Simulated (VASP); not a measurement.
# MoP (P-6m2) in VASP: a series of runs, part 2 of 2

VASP 6.6.1. The steps go on from the part before.

### 3 Single point, PBE

File INCAR:

```
SYSTEM = MoP
ALGO = Normal
EDIFF = 1E-6
ENCUT = 520
GGA = PE
ISIF = 2
ISMEAR = 0
LASPH = .TRUE.
LCHARG = .TRUE.
LELF = .TRUE.
LREAL = .FALSE.
LVHAR = .TRUE.
LWAVE = .FALSE.
NELM = 60
PREC = Accurate
SIGMA = 0.1
```

File KPOINTS:

```
k-points
0
G
  10 10 8
  0 0 0
```

File POSCAR:

```
MoP
3.223
    1.000000000000      0.000000000000      0.000000000000
   -0.500000000000      0.866025403785      0.000000000000
    0.000000000000      0.000000000000      0.990071362085
Mo P
1 1
Direct
    0.0000000000      0.0000000000      0.0000000000
    0.3333333333      0.6666666667      0.5000000000
```

Potentials or basis: VASP PAW PBE potentials, release 54 (Mo_sv, P).

Started as:

```
> cat potpaw_PBE.54/Mo_sv/POTCAR potpaw_PBE.54/P/POTCAR > POTCAR
> mpirun -np 1 vasp_std > vasp.out
```

OUTCAR:

```text
SYSTEM = MoP
   EDIFF = 1E-6
   ENCUT = 520
   GGA = PE
   ISIF = 2
   ISMEAR = 0
   LASPH = .TRUE.
   LREAL = .FALSE.
   NELM = 60
   PREC = Accurate

 ion  position               nearest neighbor table
   1  0.000  0.000  0.000-   2 2.45   2 2.45   2 2.45   2 2.45   2 2.45   2 2.45
   2  0.333  0.667  0.500-   1 2.45   1 2.45   1 2.45   1 2.45   1 2.45   1 2.45

  LATTYP: Found a hexagonal cell.
 ALAT       =     3.2230000000
 C/A-ratio  =     0.9900713621

  Lattice vectors:

 A1 = (   3.2230000000,   0.0000000000,   0.0000000000)
 A2 = (  -1.6115000000,   2.7911998764,   0.0000000000)
 A3 = (   0.0000000000,   0.0000000000,   3.1910000000)

Analysis of symmetry for initial positions (statically):
=====================================================================
 Subroutine PRICEL returns:
 Original cell was already a primitive cell.

 Routine SETGRP: Setting up the symmetry group for a
 hexagonal supercell.

 Subroutine GETGRP returns: Found 12 space group operations
 (whereof 12 operations were pure point group operations)
 out of a pool of 24 trial point group operations.

The static configuration has the point symmetry D_3h.

Analysis of symmetry for dynamics (positions and initial velocities):
=====================================================================
 Subroutine PRICEL returns:
 Original cell was already a primitive cell.

 Routine SETGRP: Setting up the symmetry group for a
 hexagonal supercell.

 Subroutine GETGRP returns: Found 12 space group operations
 (whereof 12 operations were pure point group operations)
 out of a pool of 24 trial point group operations.

The dynamic configuration has the point symmetry D_3h.

 Subroutine INISYM returns: Found 12 space group operations
 (whereof 12 operations are pure point group operations),
 and found     1 'primitive' translations

----------------------------------------------------------------------------------------

                                     Primitive cell
[... 147 lines left out ...]
   LRPA    =     F    only Hartree local field effects (RPA)
 non-spin polarized calculation
 Gauss-broadening in eV      SIGMA  =   0.10
  energy-cutoff  :      520.00
  volume of cell :       28.71
 maximum number of plane-waves:       795
 NGX is ok and might be reduce to    24
   NGX = 11   NGY = 11   NGZ = 11

 number of electron      18.9999999 magnetization

 Free energy of the ion-electron system (eV)
  ---------------------------------------------------
  ext. energy  EPLUGINS =         0.00000000
  ---------------------------------------------------
  free energy    TOTEN  =       -17.67485838 eV

  energy without entropy =      -17.67260793  energy(sigma->0) =      -17.67373316

 E-fermi :  11.9076     XC(G=0): -12.5979

 val. band max:       11.8579109654   @ k =   0.3000  -0.0000   0.3750
 cond. band min:      11.9357754986   @ k =   0.2000  -0.0000   0.0000
 fundamental gap:      0.0778645332
 Fermi energy:        11.9076012145

 k-point     1 :       0.0000    0.0000    0.0000
  band No.  band energies     occupation
      1     -49.2738      2.00000
      2     -23.4331      2.00000
      3     -23.2153      2.00000
      4     -23.2153      2.00000
      5      -2.0073      2.00000
      6       7.7418      2.00000
      7       8.6212      2.00000
      8       8.6212      2.00000
      9      11.2112      2.00000
     10      12.1949      0.00005
     11      12.1949      0.00005
     12      16.0506      0.00000
     13      16.0506      0.00000
[... 610 lines left out ...]
  band No.  band energies     occupation
      1     -49.2315      2.00000
      2     -23.5203      2.00000
      3     -23.4797      2.00000
      4     -23.3347      2.00000
      5       0.7604      2.00000
      6       5.6979      2.00000
      7       6.8674      2.00000
      8       7.6264      2.00000
      9      10.0408      2.00000
     10      12.8728      0.00000
     11      13.7789      0.00000
     12      14.7498      0.00000
     13      16.3383      0.00000

 [... further k-points ...]

------------------------ aborting loop because EDIFF is reached ----------------------------------------

  FORCE on cell =-STRESS in cart. coord.  units (eV):
  Direction    XX          YY          ZZ          XY          YZ          ZX
  --------------------------------------------------------------------------------------
  -------------------------------------------------------------------------------------
  Total        0.5145352      0.5145352      0.3990979      0.0000000      0.0000000      0.0000000
  in kB       28.7175683     28.7175683     22.2747064      0.0000000      0.0000000      0.0000000
  external PRESSURE =      26.5699477 kB  Pullay stress =       0.0000000 kB

 VOLUME and BASIS-vectors are now :
 -----------------------------------------------------------------------------
  energy-cutoff  :      520.00
  volume of cell :       28.71
      direct lattice vectors                 reciprocal lattice vectors
     3.223000000  0.000000000  0.000000000     0.310269935  0.179134430  0.000000000
    -1.611500000  2.791199876  0.000000000     0.000000000  0.358268861  0.000000000
     0.000000000  0.000000000  3.191000000     0.000000000  0.000000000  0.313381385

 POSITION                                       TOTAL-FORCE (eV/Angst)
 -----------------------------------------------------------------------------------
      0.00000      0.00000      0.00000        -0.000000      0.000000      0.000000
     -0.00000      1.86080      1.59550         0.000000     -0.000000      0.000000
 -----------------------------------------------------------------------------------
    total drift:                                0.000000     -0.000000      0.000000

  FREE ENERGIE OF THE ION-ELECTRON SYSTEM (eV)
  ---------------------------------------------------
  free  energy   TOTEN  =       -17.6748583837 eV

  energy  without entropy=      -17.6726079308  energy(sigma->0) =      -17.67373316
```

OSZICAR:

```text
N       E                     dE             d eps       ncg     rms          rms(c)
DAV:   1     0.124251379982E+03    0.12425E+03   -0.10263E+04  1828   0.140E+03
DAV:   2    -0.152708277618E+02   -0.13952E+03   -0.13671E+03  2140   0.364E+02
DAV:   3    -0.186530376776E+02   -0.33822E+01   -0.33203E+01  2364   0.521E+01
DAV:   4    -0.186802452614E+02   -0.27208E-01   -0.27170E-01  1960   0.470E+00
DAV:   5    -0.186805138339E+02   -0.26857E-03   -0.26856E-03  2290   0.453E-01    0.217E+01
DAV:   6    -0.177225986803E+02    0.95792E+00   -0.49268E+00  2095   0.198E+01    0.522E+00
DAV:   7    -0.176851490317E+02    0.37450E-01   -0.24120E-01  1885   0.442E+00    0.394E+00
DAV:   8    -0.176748666024E+02    0.10282E-01   -0.32874E-02  2115   0.169E+00    0.321E-01
DAV:   9    -0.176748159927E+02    0.50610E-04   -0.67254E-04  2080   0.286E-01    0.180E-01
DAV:  10    -0.176748595303E+02   -0.43538E-04   -0.22621E-04  2070   0.167E-01    0.283E-02
DAV:  11    -0.176748590040E+02    0.52632E-06   -0.21571E-05  2025   0.501E-02    0.128E-02
DAV:  12    -0.176748583837E+02    0.62029E-06   -0.18677E-06  1309   0.117E-02
   1 F= -.17674858E+02 E0= -.17673733E+02  d E =-.225045E-02
```

stdout:

```text
POSCAR found type information on POSCAR MoP
 POSCAR found :  2 types and       2 ions
 scaLAPACK will be used
 LDA part: xc-table for (Slater+PW92), standard interpolation
 POSCAR, INCAR and KPOINTS ok, starting setup
 FFT: planning ... GRIDC
 FFT: planning ... GRID_SOFT
 FFT: planning ... GRID
 WAVECAR not read
 entering main loop
```

Wall time 9.5 s (1 thread of Intel Xeon Platinum 8488C (Sapphire Rapids), shared host); peak memory 0.15 GiB.

Results:

```
Free energy            : -17.6749 eV
Pressure               : 2.7 GPa
Band gap on the k mesh : none (metal or under the smearing width)
```

### 4 Single point, PBE

File run.py:

```python
from ase.calculators.vasp import Vasp
from ase.dft.bandgap import bandgap
from ase.spacegroup import crystal

atoms = crystal(
    ['Mo', 'P'],
    basis=[[0.0, 0.0, 0.0], [0.3333333333, 0.6666666667, 0.5]],
    spacegroup=187,
    setting=1,
    cellpar=[3.223, 3.223, 3.191, 90.0, 90.0, 120.0],
    primitive_cell=True,
)
calc = Vasp(
    directory='calc',
    xc='pbe',
    pp='PBE',
    setups='recommended',
    pp_version='54',
    prec='Accurate',
    encut=520,
    ediff=1e-06,
    ismear=0,
    sigma=0.1,
    lreal=False,
    lasph=True,
    nelm=100,
    algo='Normal',
    isif=2,
    lwave=False,
    lcharg=False,
    kpts=[10, 10, 8],
    gamma=True,
)
atoms.calc = calc

print('energy (eV):', atoms.get_potential_energy())
print('free energy (eV):', atoms.get_potential_energy(force_consistent=True))
print('forces (eV/A):')
print(atoms.get_forces())
print('stress (eV/A^3, Voigt):', atoms.get_stress())
print('Fermi level (eV):', calc.get_fermi_level())
gap, top, bottom = bandgap(calc)
print('band gap (eV):', gap, 'from (spin, k, band)', top, 'to', bottom)
```

Started as:

```
> python run.py
```

It took 19 s on 1 thread of Intel Xeon Platinum 8488C (Sapphire Rapids), shared host; peak memory 0.15 GiB.

Results (log left out):

```
Free energy            : -17.6749 eV
Pressure               : 2.7 GPa
Band gap on the k mesh : none (metal or under the smearing width)
```

Stress tensor (GPa, compression positive):
```
2.87 0.00 0.00
0.00 2.87 0.00
0.00 0.00 2.23
```

Levels at points of the mesh, in eV from the Fermi level:
```
           k point  band 8  band 9  band 10  band 11  band 12  band 13
(0.00, 0.00, 0.00)   -3.29   -0.70     0.29     0.29     4.14     4.14
(0.50, 0.00, 0.00)   -3.72   -1.26    -0.41     1.74     2.38     4.66
(0.00, 0.00, 0.50)   -2.71   -1.66    -1.66     1.35     2.95     2.95
(0.50, 0.00, 0.50)   -4.42   -1.02     1.46     1.86     3.57     5.09
```

### 5 The reference run

An earlier run on the cell as given: functional PBE; potentials or basis VASP PAW PBE potentials, release 64 (Mo_sv, P); cutoff 520 eV; k mesh 10 × 10 × 8; occupations fermi-dirac, width 0.05 eV; no spin polarisation.

- Pressure: 2.7 GPa
- Band gap on the k mesh: none (metal or under the smearing width)

### 6 Overview

```tsv
potentials or basis	k mesh	cutoff (eV)	smearing	mesh quality	gap on the mesh (eV)	pressure (GPa)
VASP PAW PBE potentials, release 64 (Mo_sv_GW, P_GW)	5 × 5 × 4	500	gaussian 0.02 eV	coarse	none	2.3
VASP PAW PBE potentials, release 54 (Mo_sv, P)	10 × 10 × 8	520	gaussian 0.1 eV	not flagged	none	2.7
VASP PAW PBE potentials, release 64 (Mo_sv, P)	10 × 10 × 8	520	fermi-dirac 0.05 eV	not flagged	none	2.7
```

Alike in all rows: task single point; level PBE; no spin polarisation; cell as given.

Caveats: some runs use coarse meshes.

Absolute energies hang on the potentials; compare differences alone.
